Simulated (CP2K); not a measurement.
Runs of CP2K 2026.2 on GeSe. It takes space group Fm-3m (No. 225, cubic). The conventional cell has a = 5.617 Å, b = 5.617 Å, c = 5.617 Å, α = 90.00°, β = 90.00°, γ = 90.00°. Se (site symmetry m-3m) has 6 Ge at 2.81 Å as nearest neighbours. Ge (site symmetry m-3m) has 6 Se at 2.81 Å as nearest neighbours. Measurements of this composition are mostly on another form, of space group No. 62.

| task | level | cell | smearing | NGRIDS | gap on the mesh (eV) | pressure (GPa) |
| --- | --- | --- | --- | --- | --- | --- |
| single point | PBEsol | as given | gaussian 0.02 eV | 4 | 0.28 | -0.1 |
| single point | PBE | as given | fermi-dirac 0.05 eV | 5 | 0.17 | 1.8 |
| single point | RPBE | as given | gaussian 0.02 eV | 5 | (a) | 2.6 |
| single point | PBE | atoms moved at random, drawn with an rms of 0.05 Å | fermi-dirac 0.05 eV | 4 | 0.19 | 2.1 |
| single point | PBE | as given | gaussian 0.1 eV | 4 | 0.17 | 1.8 |

Alike in all rows: potentials or basis POTENTIAL_UZH Se GTH-PBE-q6, Ge GTH-PBE-q4; TZVP-MOLOPT-PBE-GTH basis; no spin polarisation; k mesh 8 × 8 × 8.

Q: Estimate the missing entries.

A: (a) 0.11.

Caveats: the basis of atomic orbitals isn't converged, which shifts pressures, moduli and gaps; the potentials were made for another functional, which shifts forces and pressure (some runs).

A k mesh can miss the band edges, and the runs leave out spin-orbit coupling on Ge, Se.

Wall times with 2 atoms in the input: RPBE single point, 11 s; PBEsol single point, 11 s; PBE single point (3 runs), 11 to 20 s each. They ran on one thread of Arm Neoverse V1 or Arm Neoverse V2. Launch command: `OMP_NUM_THREADS=1 cp2k.psmp -i gese_scf.inp -o gese_scf.out`. This isn't a like-for-like benchmark. The hosts were shared with other jobs, which can slow a run.
